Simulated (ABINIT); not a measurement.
Runs of ABINIT 10.8.3 (patched build) on SmS. It takes space group Fm-3m (No. 225, cubic). The conventional cell has a = 5.880 Å, b = 5.880 Å, c = 5.880 Å, α = 90.00°, β = 90.00°, γ = 90.00°. Sm (site symmetry m-3m) has 6 S at 2.94 Å as nearest neighbours. Around S (site symmetry m-3m) lie 6 Sm at 2.94 Å. 

```tsv
task	level	potentials or basis	cell	cell freedom (optcell)	optimiser (ionmov)	cutoff smearing ecutsm (Ha)	force stop (Ha/bohr)	gap on the mesh (eV)	pressure (GPa)	moment (μB)	relaxed volume (Å³/atom)
single point	PBEsol	JTH PAW PBE v2.0	cell relaxed	-	-	-	-	none	0.0	5.84	-
relaxation of cell and atoms	LDA	JTH PAW LDA v2.0	relaxed	2	2	0.5	2e-05	none	0.0	5.77	(a)
single point	LDA	JTH PAW LDA v2.0	cell relaxed	-	-	-	-	none	0.0	5.77	-
relaxation of cell and atoms	PBEsol	JTH PAW PBE v2.0	relaxed	2	2	0.5	2e-05	none	0.0	5.84	22.93
```

Alike in all rows: spin collinear, ferromagnetic start; k mesh 6 × 6 × 6; cutoff (eV) 544; smearing fermi-dirac 0.05 eV.

Problem. Fill in the values left out.

Solution. (a) 22.16.

Caveats: the magnetic or orbital state may not be the lowest; spin-orbit coupling is left out, which moves the levels of the heavy elements; without U or exact exchange the f levels are misplaced, which can close gaps and shift moments and volumes; the PAW data sets were made with another functional, which shifts forces and pressure a little (some runs); the volume moved by -13 % from the deposited cell, more than functionals usually miss (some runs).

A k mesh can miss the band edges, and the runs leave out spin-orbit coupling on Sm.

A gap of «none» marks a metal or a gap under the smearing width.

Wall time of the runs with 2 atoms in the input: LDA single point, 19 s on 4 MPI ranks; LDA cell relaxation, 99 s on 4 MPI ranks; PBEsol single point, 2.3 min on one thread; PBEsol cell relaxation, 9.5 min on one thread. They ran on various Arm Neoverse and Intel Xeon processors. Launch command of the longest: `abinit run.abi > log 2>&1`. Each time covers all that its run computed. The hosts were shared, so the times are rough.
